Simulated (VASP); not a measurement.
# Li3BrO in VASP: convergence with k mesh

Li3BrO:

```xyz
5
Lattice="4.0560 0.0000 0.0000 0.0000 4.0560 0.0000 0.0000 0.0000 4.0560" Properties=species:S:1:pos:R:3 pbc="T T T"
Br    2.0280    2.0280    2.0280
O     0.0000    0.0000    0.0000
Li    0.0000    0.0000    2.0280
Li    0.0000    2.0280    0.0000
Li    2.0280    0.0000    0.0000
```

```yaml
Program: VASP 6.6.1
Task: single point
Functional: PBE
Potentials_or_basis: VASP PAW PBE potentials, release 64 (Br, O, Li_sv)
Cutoff: 520 eV
k_mesh: 2 × 2 × 2
Occupations: gaussian, width 0.02 eV
Spin: no spin polarisation
```

These are the settings of the first run; the series varies k mesh, with any setting tied to it.

Hardware: 1 thread of Intel(R) Xeon(R) 6975P-C (Granite Rapids) (shared host).

```csv
k mesh,"energy less the tightest run, at zero smearing (meV/atom)",gap on the mesh (eV),SCF cycles,CPU time (s),peak memory (GiB)
2 × 2 × 2,44.35,4.144,22,5.7,0.15
3 × 3 × 3,3.44,4.214,22,5.8,0.15
4 × 4 × 4,0.35,4.097,22,9.9,0.15
5 × 5 × 5,0.03,4.137,22,9.3,0.16
6 × 6 × 6,0.01,4.095,22,15,0.17
8 × 8 × 8,0.00,4.096,22,24,0.18
9 × 9 × 9,0.00,4.110,22,25,0.17
11 × 11 × 11,0.00,4.104,22,38,0.19
```

Against the tightest run, the energy stays within 1 meV/atom from 4 × 4 × 4 on; the gap on the mesh stays within 0.01 eV from 6 × 6 × 6 on. Meshes of other sizes hit other points, so gaps and Fermi surfaces needn't settle smoothly. The tightest run that finished is the yardstick and may itself not be fully converged.

Caveat, for the tightest run too: an odd mesh through Γ misses points on the zone boundary, where band edges often lie.
